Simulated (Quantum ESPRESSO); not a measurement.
# TiSe (P4/nmm) in Quantum ESPRESSO: reference runs, part 2 of 2

Quantum ESPRESSO 7.5. The steps go on from the part before.

## 3. Single point, PBE (atoms moved at random, drawn with an rms of 0.05 Å)

The input, pw.in:

```
&CONTROL
  calculation = 'scf'
  prefix = 'pwscf'
  outdir = './tmp'
  pseudo_dir = './pseudo'
  tprnfor = .true.
  tstress = .true.
  disk_io = 'nowf'
/
&SYSTEM
  ibrav = 0
  nat = 4
  ntyp = 2
  ecutwfc = 55
  ecutrho = 440
  nbnd = 26
  occupations = 'smearing'
  smearing = 'fd'
  degauss = 0.00367493
/
&ELECTRONS
  conv_thr = 8d-10
  electron_maxstep = 120
  mixing_beta = 0.5
/
ATOMIC_SPECIES
Se    78.9710 Se_pbe_v1.uspp.F.UPF
Ti    47.8670 ti_pbe_v1.4.uspp.F.UPF
CELL_PARAMETERS angstrom
   4.1783570000    0.0000000000    0.0000000000
   0.0000000000    4.1783570000    0.0000000000
   0.0000000000    0.0000000000    5.9844230000
ATOMIC_POSITIONS crystal
Se     0.0029870000    0.5039500000    0.7609760000
Se     0.4927440000   -0.0047480000    0.2369490000
Ti    -0.0016240000   -0.0001860000    0.0038630000
Ti     0.5008250000    0.5029850000    0.0057020000
K_POINTS automatic
7 7 5 0 0 0
```

Potentials or basis: SSSP 1.3 efficiency PBE.

Started as:

```sh
$ OMP_NUM_THREADS=1 pw.x -in pw.in > pw.out
```

pw.out:

```text
This program is part of the open-source Quantum ESPRESSO suite
     for quantum simulation of materials; please cite
[... 6 lines left out ...]
     --------------------
     sticks:   dense  smooth     PW     G-vecs:    dense   smooth      PW
     Sum        2185    1093    305               109787    38945    5973

     Using Slab Decomposition

     bravais-lattice index     =            0
     lattice parameter (alat)  =       7.8960  a.u.
     unit-cell volume          =     705.0663 (a.u.)^3
     number of atoms/cell      =            4
     number of atomic types    =            2
     number of electrons       =        36.00
     number of Kohn-Sham states=           26
     kinetic-energy cutoff     =      55.0000  Ry
     charge density cutoff     =     440.0000  Ry
     scf convergence threshold =      8.0E-10
     mixing beta               =       0.5000
     number of iterations used =            8  plain     mixing
     Exchange-correlation=  SLA  PW   PBX  PBC
                           (   1   4   3   4   0   0   0)

     celldm(1)=   7.895950  celldm(2)=   0.000000  celldm(3)=   0.000000
     celldm(4)=   0.000000  celldm(5)=   0.000000  celldm(6)=   0.000000

     crystal axes: (cart. coord. in units of alat)
               a(1) = (   1.000000   0.000000   0.000000 )
               a(2) = (   0.000000   1.000000   0.000000 )
               a(3) = (   0.000000   0.000000   1.432243 )

     reciprocal axes: (cart. coord. in units 2 pi/alat)
               b(1) = (  1.000000  0.000000  0.000000 )
               b(2) = (  0.000000  1.000000  0.000000 )
               b(3) = (  0.000000  0.000000  0.698205 )

     PseudoPot. # 1 for Se read from file:
     Se_pbe_v1.uspp.F.UPF
     Pseudo is Ultrasoft + core correction, Zval =  6.0
     Generated by new atomic code, or converted to UPF format
     Using radial grid of  877 points,  6 beta functions with:
                l(1) =   0
                l(2) =   0
                l(3) =   1
                l(4) =   1
                l(5) =   2
                l(6) =   2
     Q(r) pseudized with  8 coefficients,  rinner =    1.300   1.300   1.300
                                                       1.300   1.300

     PseudoPot. # 2 for Ti read from file:
     ti_pbe_v1.4.uspp.F.UPF
     Pseudo is Ultrasoft + core correction, Zval = 12.0
     Generated by new atomic code, or converted to UPF format
     Using radial grid of  851 points,  6 beta functions with:
                l(1) =   0
                l(2) =   0
                l(3) =   1
                l(4) =   1
                l(5) =   2
                l(6) =   2
     Q(r) pseudized with  6 coefficients,  rinner =    1.000   1.000   1.000
                                                       1.000   1.000

     atomic species   valence    mass     pseudopotential
     Se                6.00    78.97100     Se( 1.00)
     Ti               12.00    47.86700     Ti( 1.00)

     No symmetry found

   Cartesian axes

     site n.     atom                  positions (alat units)
         1        Se     tau(   1) = (   0.0029870   0.5039500   1.0899026  )
         2        Se     tau(   2) = (   0.4927440  -0.0047480   0.3393686  )
         3        Ti     tau(   3) = (  -0.0016240  -0.0001860   0.0055328  )
         4        Ti     tau(   4) = (   0.5008250   0.5029850   0.0081667  )

     number of k points=   123  Fermi-Dirac smearing, width (Ry)=  0.0037

     Number of k-points >= 100: set verbosity='high' to print them.

     Dense  grid:   109787 G-vectors     FFT dimensions: (  54,  54,  75)

     Smooth grid:    38945 G-vectors     FFT dimensions: (  40,  40,  54)

     Check: negative core charge=   -0.000002

     Initial potential from superposition of free atoms

     starting charge      33.9998, renormalised to      36.0000

     negative rho (up, down):  2.545E-03 0.000E+00
     Starting wfcs are   28 randomized atomic wfcs

     Self-consistent Calculation

     iteration #  1     ecut=    55.00 Ry     beta= 0.50
     Davidson diagonalization with overlap
     ethr =  1.00E-02,  avg # of iterations =  3.0

     Threshold (ethr) on eigenvalues was too large:
     Diagonalizing with lowered threshold

     Davidson diagonalization with overlap
     ethr =  9.88E-04,  avg # of iterations =  1.4

     negative rho (up, down):  2.158E-03 0.000E+00

     total energy              =    -325.86925262 Ry
     estimated scf accuracy    <       0.38982191 Ry

     iteration #  2     ecut=    55.00 Ry     beta= 0.50
     Davidson diagonalization with overlap
     ethr =  1.08E-03,  avg # of iterations =  2.0

     negative rho (up, down):  1.852E-03 0.000E+00

     total energy              =    -325.94236129 Ry
     estimated scf accuracy    <       0.02367191 Ry

     iteration #  3     ecut=    55.00 Ry     beta= 0.50
     Davidson diagonalization with overlap
     ethr =  6.58E-05,  avg # of iterations =  4.1
[... 69 lines left out ...]
     iteration # 11     ecut=    55.00 Ry     beta= 0.50
     Davidson diagonalization with overlap
     ethr =  2.59E-11,  avg # of iterations =  3.4

     negative rho (up, down):  1.390E-03 0.000E+00

     total energy              =    -325.95176316 Ry
     estimated scf accuracy    <          1.2E-09 Ry

     iteration # 12     ecut=    55.00 Ry     beta= 0.50
     Davidson diagonalization with overlap
     ethr =  3.20E-12,  avg # of iterations =  4.3

     negative rho (up, down):  1.390E-03 0.000E+00

     End of self-consistent calculation

     Number of k-points >= 100: set verbosity='high' to print the bands.

     the Fermi energy is     6.8894 ev

!    total energy              =    -325.95176316 Ry
     estimated scf accuracy    <          3.8E-10 Ry
     smearing contrib. (-TS)   =      -0.00236266 Ry
     internal energy E=F+TS    =    -325.94940050 Ry

     The total energy is F=E-TS. E is the sum of the following terms:
     one-electron contribution =    -199.22628506 Ry
     hartree contribution      =     107.66802199 Ry
     xc contribution           =     -95.65280972 Ry
     ewald contribution        =    -138.73832771 Ry

     convergence has been achieved in  12 iterations

     negative rho (up, down):  1.390E-03 0.000E+00

     Forces acting on atoms (cartesian axes, Ry/au):

     atom    1 type  1   force =    -0.00314239   -0.00503691    0.00784486
     atom    2 type  1   force =     0.00853256    0.01136909    0.01532281
     atom    3 type  2   force =    -0.00588021    0.00596671   -0.01001983
     atom    4 type  2   force =     0.00049004   -0.01229888   -0.01314784

     Total force =     0.032071     Total SCF correction =     0.000007

     Computing stress (Cartesian axis) and pressure

     negative rho (up, down):  1.390E-03 0.000E+00
          total   stress  (Ry/bohr**3)                   (kbar)     P=        2.36
  -0.00000263  -0.00000158   0.00004311           -0.39       -0.23        6.34
  -0.00000158   0.00002334   0.00006094           -0.23        3.43        8.96
   0.00004311   0.00006094   0.00002745            6.34        8.96        4.04

=------------------------------------------------------------------------------=
   JOB DONE.
=------------------------------------------------------------------------------=
```

Run time: 5.7 min. Hardware: 1 thread of Arm Neoverse V2, shared host; peak memory 0.64 GiB.

What came out:

```yaml
Free_energy: -4434.7997 eV
Pressure: 0.2 GPa
Largest_force: 0.537 eV/Å
Band_gap_on_the_k_mesh: none (metal or under the smearing width)
```

Forces on the atoms (eV/Å):
```
Se  -0.081 -0.130  0.202
Se   0.219  0.292  0.394
Ti  -0.151  0.153 -0.258
Ti   0.013 -0.316 -0.338
```

Levels at points of the mesh, in eV from the Fermi level:
```csv
k point,band 16,band 17,band 18,band 19,band 20,band 21
"(0.00, 0.00, 0.00)",-3.37,-1.34,0.73,0.80,1.11,1.44
```
